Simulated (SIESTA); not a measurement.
# TiSi under changes of volume

One of the cells (14.684 Å³/atom); the others are scaled copies at fixed shape and fractional positions:

```
Ti Si
1.0
     3.79895    0.00000    0.00000
     0.00000    1.80670    2.13948
     0.00000   -1.80670    2.13948
Ti Si
1 1
Direct
  0.00000 0.04484 0.04484
  0.50000 0.55666 0.55666
```

The cell comes from a database or a generator and needn't be the stable form of this composition.

```yaml
Program: SIESTA 5.4.2
Functional: LDA
Potentials_or_basis: PseudoDojo 0.4 standard (LDA files)
Basis: DZP (energy shift 0.003 Ry; two zetas on semicore shells)
Grid_cutoff: 800 Ry
Energy_shift: 0.003 Ry
k_mesh: 7 × 10 × 10
Occupations: fermi-dirac, width 0.05 eV
Spin: no spin polarisation
```

| volume (Å³/atom) | energy over the lowest point (meV/atom) | pressure (GPa) | largest force (eV/Å) |
| --- | --- | --- | --- |
| 13.803 | 0.00 | 1.1 | 0.056 |
| 14.097 | 1.03 | -2.1 | 0.050 |
| 14.391 | 7.58 | -5.0 | 0.044 |
| 14.684 | 19.13 | -7.5 | 0.038 |
| 14.978 | 35.18 | -9.9 | 0.032 |
| 15.272 | 55.27 | -12.0 | 0.026 |
| 15.566 | ? | ? | ? |

What does the run at 15.566 Å³/atom give?

Energy over the lowest point 78.98 meV/atom; pressure -13.8 GPa; largest force 0.020 eV/Å.

Worked out: A Birch-Murnaghan fit of order 3 (a polynomial in V^(-2/3)) to the other rows has its minimum at 13.90 Å³/atom with B0 = V·E''(V) = 154 GPa and B' = 4.1 at fixed shape and positions, which overstates the stiffness. It gives 79.00 meV/atom at 15.566 Å³/atom, against the run's 78.98, and -dE/dV = -13.9 GPa, against -13.8.

Energies are extrapolated to zero smearing.

Caveats: the basis of atomic orbitals isn't converged, which shifts pressures, moduli and gaps.

Run times: 7 timed runs behind this (LDA single point; inputs of 2 atoms) took 78 to 88 s of wall time each (median 83 s), on one thread of Arm Neoverse V2. Launch command of the longest: `siesta TiSi.fdf > TiSi.out 2>&1`. The hosts were shared with other jobs, which can slow a run.
